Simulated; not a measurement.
YSi2Os2: settings compared

The command:

```bash
dft run input.yaml --threads 1 --pin off --max-ram 2560MiB --backend cpu --events-out ev --progress --plain --runs-dir out
```

input.yaml:

```yaml
crystal:
  lattice:
    - [0.0, 4.166443, 0.0]
    - [4.166443, 0.0, 0.0]
    - [2.083222, 2.083222, -4.881773]
  atoms:
    - { symbol: "Y", position: [0.0, 0.0, 0.0] }
    - { symbol: Os, position: [0.75, 0.25, 0.5] }
    - { symbol: Os, position: [0.25, 0.75, 0.5] }
    - { symbol: Si, position: [0.375, 0.375, 0.25] }
    - { symbol: Si, position: [0.625, 0.625, 0.75] }
  symmetry: { tolerance: 0.0003 }
kpoints:
  mp_grid: { grid: [5, 5, 5], shift: [0, 0, 0] }
magnetization:
  spin_polarized: false
scf:
  occupations: { method: fermi_dirac }
hamiltonian:
  pseudopotentials: { kind: paw }
  xc: pbe
basis:
  ecutwfc: 420
output:
  forces: true
  stress: true
  eigenvalues: true
  write_density: true
  write_potential: true
  elf: true
  volumetric_format: npy
relax:
  max_steps: 40
  cell: {}
```

Origin of the cell: a database entry, scaled a little.

The smearing width isn't typed, so it takes its default of 0.1 eV.

Output of this run (shortened):

```
SCF iter   1: F=—  HF=-27892.978784 eV  Δρ=3.52e-3  dr2=5.15e-3
SCF iter   2: F=—  HF=-27892.978920 eV  Δρ=1.74e-3  dr2=1.32e-3
SCF iter   3: F=—  HF=-27892.978828 eV  Δρ=2.41e-4  dr2=4.02e-5
SCF iter   4: F=—  HF=-27892.978815 eV  Δρ=6.95e-5  dr2=7.15e-6
SCF iter   5: F=—  HF=-27892.978814 eV  Δρ=1.53e-5  dr2=3.14e-7
SCF iter   6: F=-27892.978814 eV  HF=-27892.978814 eV  Δρ=3.95e-6  dr2=2.02e-8
relax step   1: F+E_penalty+E_count = -27892.978814 eV  Δ(F+E_penalty+E_count) = +0.000e0 eV  max|allowed force component| = 5.821e-1 eV/Å  Δτ_max = 0.0000 Å  P = -1.734 GPa  Ω = 84.744 Å³  ( […]
relax step   2: F+E_penalty+E_count = -27892.999024 eV  Δ(F+E_penalty+E_count) = -2.021e-2 eV  max|allowed force component| = 1.317e-1 eV/Å  Δτ_max = 0.0253 Å  P = +0.505 GPa  Ω = 84.027 Å³ […]
relax step   3: F+E_penalty+E_count = -27893.000286 eV  Δ(F+E_penalty+E_count) = -1.262e-3 eV  max|allowed force component| = 4.914e-2 eV/Å  Δτ_max = 0.0126 Å  P = -0.422 GPa  Ω = 84.678 Å³ […]
relax step   4: F+E_penalty+E_count = -27893.000937 eV  Δ(F+E_penalty+E_count) = -6.510e-4 eV  max|allowed force component| = 3.981e-3 eV/Å  Δτ_max = 0.0041 Å  P = +0.014 GPa  Ω = 84.409 Å³ […]
relax step   5: F+E_penalty+E_count = -27893.000854 eV  Δ(F+E_penalty+E_count) = +8.297e-5 eV  max|allowed force component| = 3.990e-3 eV/Å  Δτ_max = 0.0000 Å  P = +0.014 GPa  Ω = 84.409 Å³  stress off target by 3.27e-2 GPa […]
SCF 5 converged in 8 iterations: F = -27893.000854 eV  dr2 = 5.54e-16
basis re-selected at this cell: Δ(F+E_penalty+E_count) = +8.297e-5 eV, ΔP = +0.001 GPa vs the last step (what re-selecting the basis moved, of the pressure what is left beyond the Pulay corre […]
SCF converged after 8 iterations
Free energy (F): -27893.000854 eV
Harris-Foulkes:  -27893.000854 eV  (|F-HF|=7.28e-12)
Internal energy: -27892.919825 eV  (E = F + TS)
E sigma→0 (E₀):  -27892.960339 eV
Entropy (-TS):   -0.081029 eV (-16.206 meV/atom)
Fermi energy:    15.329392 eV
--- Per-component energies (eV) ---
  E_band       = -413.873066
  E_kinetic    = 1521.963095
  E_local      = -3581.668219  (includes V_loc(G=0)·N_el)
  E_nonlocal   = 96.336593
  E_hartree    = 1447.603905
  E_xc         = -821.962723
  E_vxc        = -867.093140  (∫ρ·V_xc dr)
  E_paw        = -21875.355787  (= ΣΔE_a)
  E_vpaw       = -478.619065  (= ΣTr[D̂ρ^β])
  E_aug_tail   = -0.000141  (compensation charges beyond the density's cutoff)
  E_ewald      = -4679.836549
  E_smearing   = -0.081029  (= −TS)
  Σ components = -27893.000854   (vs F -27893.000854, Δ=0.00e0)
--- Forces (eV/Å), atoms counted from 1 ---
  atom   1  Y      0.000000    -0.000000     0.000000
  atom   2  Os    -0.000000     0.000000     0.000000
  atom   3  Os     0.000000    -0.000000     0.000000
  atom   4  Si    -0.000000    -0.000000     0.003990
  atom   5  Si     0.000000     0.000000    -0.003990
  max |Σ_I F_I| component: 1.73e-18 eV/Å
--- Stress (GPa, compression-positive) ---
        0.032700      -0.000000       0.000000
       -0.000000       0.032700       0.000000
        0.000000       0.000000      -0.022160
  P = ⅓ Tr σ = 0.0144 GPa (0.144 kbar)
--- Relaxed structure (4 steps of the walk, 4 accepted, 1 SCFs on fresh bases) ---
  F+E_penalty+E_count = -27893.000854 eV   max|allowed force component| = 3.990e-3 eV/Å   (the final SCF, on the basis selected at the relaxed cell)
  cell:  # Å, volume = 84.4086 Å³
    - [-5.476e-15, 4.175972, 2.138e-7]
    - [4.175972, -5.476e-15, 2.138e-7]
    - [2.087986, 2.087986, -4.840289]
  atoms:
    - { symbol: Y, position: [0.0, 0.0, 0.0] }
    - { symbol: Os, position: [0.750000, 0.250000, 0.5] }
    - { symbol: Os, position: [0.250000, 0.750000, 0.5] }
    - { symbol: Si, position: [0.371536, 0.371536, 0.256927] }
    - { symbol: Si, position: [0.628464, 0.628464, 0.743073] }
```

The same input was run again with these changes:

1. `kpoints.mp_grid.grid` [5, 5, 5] → [2, 2, 2]; `scf.lower_state_search` default → standard; `relax.f_tol` default → 0.005; `relax.max_displacement` default → 0.05
2. `accuracy` default → low
3. `basis.ecutrho_ratio` default → 4
4. `kpoints.mp_grid.grid` [5, 5, 5] → [0, 5, 5]; `scf.max_iter` default → 60

```tsv
run	end	SCF iterations	volume (Å³/atom)	max force component (eV/Å)	moment (μB)	ΔE(σ→0) (meV/atom)
base	converged	32	16.88	0.004	–	0
1	converged	50	16.56	0.000	–	-110.21
2	converged	32	16.88	0.004	–	0.00
3	converged	32	16.88	0.004	–	0.00
4	input refused	0	–	–	–	–
```

Energies are compared only where functional, datasets, charge and starting cell are the same.

Not properties of the system: run 1 (too coarse or loose: `kpoints.mp_grid.grid` = [2, 2, 2]).

Caveats of the base run: no moments, though an odd count or open d shells may carry them; no spin-orbit coupling, though heavy elements are present; the k mesh is coarse if the cell is a metal; the relaxation held the start's symmetry, so the end may be a saddle point.

Run 1: the end state was compared with a single point and may differ.

Time of the base run: 19 s of wall time on 1 CPU thread(s) of a shared host, from the program's own first density.
